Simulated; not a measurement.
**LaIrSi₃**

Level of theory: DFT, r²SCAN, scalar-relativistic, no spin polarisation; plane waves to 500 eV with PAW datasets, 10×10×10 k-mesh, Gaussian smearing of 0.05 eV. The datasets are the program's generated set soft_2.

```xyz
5
Lattice="-2.1439 2.1439 4.9334 2.1439 -2.1439 4.9334 2.1439 2.1439 -4.9334" Properties=species:S:1:pos:R:3 pbc="T T T"
La    0.0000    0.0000   -0.0140
Si    0.0000    2.1439    2.5845
Si    2.1439    0.0000    2.5845
Si    0.0000    0.0000    4.0710
Ir    0.0000    0.0000    6.4572
```

The chain of runs began from a cell as deposited in COD, expanded in volume.

The cell has space group I4mm (read at 0.01 Å). In it the stress is 0.02, 0.02, 0.01, 0.00, 0.00, 0.00 GPa and the largest force component 0.008 eV/Å. Each change below starts from this cell, without further relaxation. Stress is in GPa, positive in compression, in the order xx, yy, zz, yz, xz, xy; energies are counted from the cell above and are free energies with the smearing's entropy, which match forces and stress in a metal.

**Question.** What happens when atom 1 (La) is moved by 0.05 Å along z?

**Answer.** The energy changes by 9.3 meV per cell, and the force on it along the shift is -0.370 eV/Å (−F/u = 7.40 eV/Å²). Stress: 0.17, 0.17, -0.53, 0.00, 0.00, 0.00.
```tsv
atom	Fx (eV/Å)	Fy	Fz
La1	0.000	0.000	-0.370
Si2	0.000	0.000	0.175
Si3	0.000	0.000	0.175
Si4	0.000	0.000	-0.035
Ir5	0.000	0.000	0.055
```

**Question.** A single strain component, atoms carried along, gave the stress 2.51, 0.80, 0.94, 0.00, 0.00, 0.00. Which component, and about how large?

**Answer.** An engineering strain of -1 % in xx; the energy changes by 7.1 meV per cell.

**Question.** All atoms and the cell are disturbed at random:
```
CELL_PARAMETERS angstrom
-2.24978 2.20334 5.02695
2.11039 -2.18336 4.95769
2.16569 2.09927 -5.01826
ATOMIC_POSITIONS crystal
La 0.02433 0.99366 0.00332
Si 0.73771 0.29109 0.49266
Si 0.26737 0.76713 0.52820
Si 0.40589 0.39123 0.97059
Ir 0.65420 0.64639 0.00523
```
Give the energy change, the stress and the forces.

**Answer.** 297.3 meV per cell; stress -0.25, -0.65, -1.62, -0.15, 0.64, 2.56 GPa.
```tsv
atom	Fx (eV/Å)	Fy	Fz
La1	0.113	-0.522	-0.716
Si2	-0.878	0.425	-0.473
Si3	-0.011	-0.538	0.573
Si4	0.425	0.365	-0.419
Ir5	0.351	0.270	1.034
```

For elements this heavy, spin–orbit coupling would shift levels and gaps; it isn't included here.

The La displacement is restoring and almost harmonic: the energy rise matches what the force constant alone would give. Most of the reaction falls on Si2 and Si3, whose contacts with La are steeply inclined to z. Si4 lies nearly level with its closest La neighbours, so the same shift mainly bends those contacts rather than stretching them, and it takes up little force. This fits a largely electropositive La held in a covalent Ir–Si framework.

The shift also produces an axial stress of -0.53 GPa. Such a linear coupling between a sublattice displacement and strain is allowed because the polar structure has no inversion centre; in a metal it implies no static macroscopic polarisation. Under the in-plane compression, the direct stress of 2.51 GPa far exceeds both transverse responses, which are similar to each other. The short Ir–Si bonds probably provide much of this stiffness. The restoring force on a single La sublattice doesn't establish dynamical stability, which would require the phonons across the whole Brillouin zone.

Cost: 4 timed runs behind this (r2SCAN single point; inputs of 5 atoms) took 20 to 89 s of wall time each, on 4 threads of Arm Neoverse V1. Launch command: `dft run input.yaml --threads 4 --pin off --max-ram 8192MiB --backend cpu --events-out ev --progress --plain --runs-dir out`. The hosts were shared, so the times are rough. The program was a development build.
